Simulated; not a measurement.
Runs of the program on Co. Symmetry: P6_3/mmc, No. 194, hexagonal system. Conventional cell: a = 2.472 Å, b = 2.472 Å, c = 4.021 Å, α = 90.00°, β = 90.00°, γ = 120.00°. Co (site symmetry -6m2) has 12 Co at 2.47 Å as nearest neighbours.

```tsv
spin	fixed moment (μB)	pressure (GPa)	moment (μB)
collinear, ferromagnetic start	8.0	120.6	8.00
collinear, ferromagnetic start	6.0	52.0	6.00
collinear, ferromagnetic start	5.0	29.2	5.00
collinear, ferromagnetic start	4.0	13.4	4.00
collinear, ferromagnetic start	3.0	3.0	3.00
collinear, ferromagnetic start	1.0	-6.0	1.00
collinear, ferromagnetic start	2.0	(b)	2.00
collinear, program default start	0.0	(a)	0.00
```

Alike in all rows: task single point; level PBE; potentials or basis built-in PAW; cell as given; k mesh 10 × 10 × 6; cutoff (eV) 420; smearing fermi-dirac 0.05 eV.

**Question.** Fill in the values left out.

**Answer.** (a) -7.0; (b) -2.6.

Caveats: the total moment is fixed, so each spin has its own Fermi level; the thresholds are loose for stress; the pressure on the cell as given is tens of GPa (some runs).

Timing: 8 timed runs behind this (PBE single point; inputs of 2 atoms) took 1 to 3.3 s of wall time each (median 2.3 s), on 2 threads of Arm Neoverse V1. The hosts were shared with other jobs. The program was a development build.
